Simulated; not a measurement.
Straining NiTe$_{2}$

Method: DFT PBE+D3(BJ), scalar-relativistic, plane waves, PAW. (420 eV cutoff, 12×12×8 k-mesh, Gaussian smearing of 0.10 eV, no spin polarisation)

Starting point, cell and atoms relaxed:

```
CELL_PARAMETERS angstrom
3.84083 0.00000 0.00000
-1.92042 3.32626 0.00000
0.00000 0.00000 5.11684
ATOMIC_POSITIONS crystal
Ni 0.00000 0.00000 0.00000
Te 0.33333 0.66667 0.25618
Te 0.66667 0.33333 0.74382
```

Deformation: c alone is stretched, the rest of the cell is held and the atoms relax, all within the symmetry that the strain leaves. Energies are extrapolated to zero smearing.

(1) Give the structure at +1.5 %.

Results:

(1)
```
CELL_PARAMETERS angstrom
3.84083 0.00000 0.00000
-1.92042 3.32626 0.00000
0.00000 0.00000 5.19360
ATOMIC_POSITIONS crystal
Ni 0.00000 0.00000 0.00000
Te 0.33333 0.66667 0.25377
Te 0.66667 0.33333 0.74623
```
Space group P-3m1 (164), 1.2 meV/atom over the relaxed crystal.

Wall time of the runs with 3 atoms in the input, where recorded: PBE+D3(BJ) single point, 10 s; PBE+D3(BJ) relaxation (6 runs), 28 to 37 s each. They ran on one thread (processor not recorded). This isn't a like-for-like benchmark. The program was a development build.
